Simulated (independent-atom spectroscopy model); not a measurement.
**Neutron scattering length density of PdCl₂**

Material: PdCl₂, density 4.207 g/cm³ (from a cell in the Crystallography Open Database). Computed from tabulated neutron scattering lengths and cross sections; absorption goes as the wavelength, and magnetic scattering is left out.

Wavelength 6 Å.

```
Scattering length density                                : 3.58 × 10⁻⁶ Å⁻²
Critical q                                               : 0.0134 Å⁻¹
Absorption coefficient                                   : 3.52 cm⁻¹
Incoherent coefficient                                   : 0.153 cm⁻¹
N × coherent cross section (no crystal structure)        : 0.392 cm⁻¹
1/e length, absorption and incoherent                    : 2.72 mm
X-ray scattering length density at Cu Kα (rₑNΣf₁, Henke) : 32.6 × 10⁻⁶ Å⁻²
```
